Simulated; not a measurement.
**Relaxation of HfTiCo₄**

All numbers below come from DFT PBEsol, scalar-relativistic, plane waves, PAW. Run with 420 eV cutoff, 8×8×6 k-mesh, Gaussian smearing of 0.10 eV, no spin polarisation.

What was changed: 2 of 4 Ti sites taken by Hf, cell and atoms relaxed.

Spin–orbit coupling is left out, which can shift energies with elements as heavy as these.

Command:

```bash
dft run input.yaml --threads 2 --pin off --max-ram 5120MiB --backend cpu --events-out ev --progress --plain --runs-dir out
```

Input:

```yaml
crystal:
  lattice:
    - [3.3302806499, 3.3302806499, 0.0]
    - [-3.3302806499, 3.3302806499, 0.0]
    - [0.0, 0.0, 6.6605612998]
  atoms:
    - { symbol: Ti, position: [0.0, 0.0, 0.5] }
    - { symbol: Hf, position: [0.5, 0.5, 0.0] }
    - { symbol: Hf, position: [0.5, 0.0, 0.75] }
    - { symbol: Ti, position: [0.0, 0.5, 0.25] }
    - { symbol: Co, position: [0.25, 0.0, 0.125] }
    - { symbol: Co, position: [0.75, 0.5, 0.625] }
    - { symbol: Co, position: [0.5, 0.25, 0.375] }
    - { symbol: Co, position: [0.0, 0.75, 0.875] }
    - { symbol: Co, position: [0.75, 0.0, 0.125] }
    - { symbol: Co, position: [0.25, 0.5, 0.625] }
    - { symbol: Co, position: [0.5, 0.75, 0.375] }
    - { symbol: Co, position: [0.0, 0.25, 0.875] }
basis:
  ecutwfc: 420
kpoints:
  mp_grid: { grid: [8, 8, 6] }
hamiltonian:
  xc: pbesol
scf:
  occupations: { method: gaussian, width: 0.1 }
output:
  forces: true
  stress: true
  eigenvalues: true
  write_density: true
  write_potential: true
  elf: true
  volumetric_format: npy
relax:
  adjacent_minimum: "off"
  f_tol: 0.015
  max_steps: 60
  cell: { stress_tol: 0.15 }
```

F is the free energy. Steps run on the plane waves of an earlier cell, but the last one, and at times one on the way, on a freshly chosen basis, so a repeated geometry can differ a little in energy.

Steps:

```
step F − F(1) (eV) largest force component (eV/Å) V (Å³/atom) P (GPa)
   1         0.0000                           0.697       12.312     0.63
   2        -0.0974                           0.253       12.342    -0.04
   3        -0.1183                           0.113       12.329     0.16
   4        -0.1214                           0.036       12.347    -0.19
   5        -0.1231                           0.009       12.331     0.09
   6        -0.1231                           0.003       12.341    -0.10
   7        -0.1233                           0.003       12.341    -0.09
```

Relaxed structure:

```cif
data_structure
_symmetry_space_group_name_H-M 'P 1'
_symmetry_Int_Tables_number 1
_cell_length_a 4.7077
_cell_length_b 4.7169
_cell_length_c 6.6692
_cell_angle_alpha 90.000
_cell_angle_beta 90.000
_cell_angle_gamma 90.000
_cell_volume 148.10
loop_
_atom_site_label
_atom_site_type_symbol
_atom_site_fract_x
_atom_site_fract_y
_atom_site_fract_z
_atom_site_occupancy
Ti1 Ti 0.00000 0.00000 0.48868 1
Hf1 Hf 0.50000 0.50000 0.00913 1
Hf2 Hf 0.50000 0.00000 0.74087 1
Ti2 Ti 0.00000 0.50000 0.26132 1
Co1 Co 0.24435 0.00000 0.12990 1
Co2 Co 0.75565 0.50000 0.62010 1
Co3 Co 0.50000 0.25000 0.37500 1
Co4 Co 0.00000 0.75000 0.87500 1
Co5 Co 0.75565 0.00000 0.12990 1
Co6 Co 0.24435 0.50000 0.62010 1
Co7 Co 0.50000 0.75000 0.37500 1
Co8 Co 0.00000 0.25000 0.87500 1
```

It takes space group Pmma (No. 51, orthorhombic). The conventional cell has a = 4.717 Å, b = 4.708 Å, c = 6.669 Å, α = 90.00°, β = 90.00°, γ = 90.00°. Ti (site symmetry mm2) has 12 Co at 2.65 to 2.83 Å and 2 Ti at 2.80 Å and 2 Hf at 2.89 Å as nearest neighbours. Hf (site symmetry mm2) is surrounded by 12 Co at 2.71 to 2.86 Å and 2 Ti at 2.89 Å and 2 Hf at 2.96 Å. Co (site symmetry m) is surrounded by 6 Co at 2.30 to 2.41 Å. Around Co (site symmetry 2/m) lie 6 Co at 2.35 to 2.36 Å. Co (site symmetry 2/m) is surrounded by 6 Co at 2.36 to 2.37 Å.

The run converged. Time: 10 min on 2 threads of Arm Neoverse V2, with other jobs on the host, peak memory 1.5 GiB.